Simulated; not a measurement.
## TiPd: the effect of functional

Crystal: TiPd.

```xyz
2
Lattice="2.8517 0.0000 0.0000 0.0000 2.8517 0.0000 0.0000 0.0000 3.9166" Properties=species:S:1:pos:R:3 pbc="T T T"
Pd    1.4259    1.4259    1.9583
Ti    0.0000    0.0000    0.0000
```

The cell comes from a database or a generator and needn't be the stable form of this composition.

The cell isn't the ideal one: volume scaled by 1.04.

Alike in all runs:

- Program: an electronic-structure code
- Task: single point
- Potentials or basis: all-electron LAPW, scalar-relativistic
- Cutoff: 246 eV (chosen from the basis error)
- Basis error allowed: 0.001 eV/atom
- k mesh: 9 × 9 × 7
- Occupations: fermi-dirac, width 0.05 eV
- Spin: no spin polarisation

One run gave: pressure -6.3 GPa. Which functional did it use?
A. LDA
B. r2SCAN
C. PBEsol

B.

| functional | pressure (GPa) |
| --- | --- |
| LDA | -14.4 |
| PBEsol | -9.6 |
| r2SCAN | -6.3 |

Timing: 3 timed runs behind this (inputs of 2 atoms) took 23 to 26 s of wall time each, on one thread of Intel Xeon at 2.7 GHz. The hosts were shared with other jobs. The program was a development build.
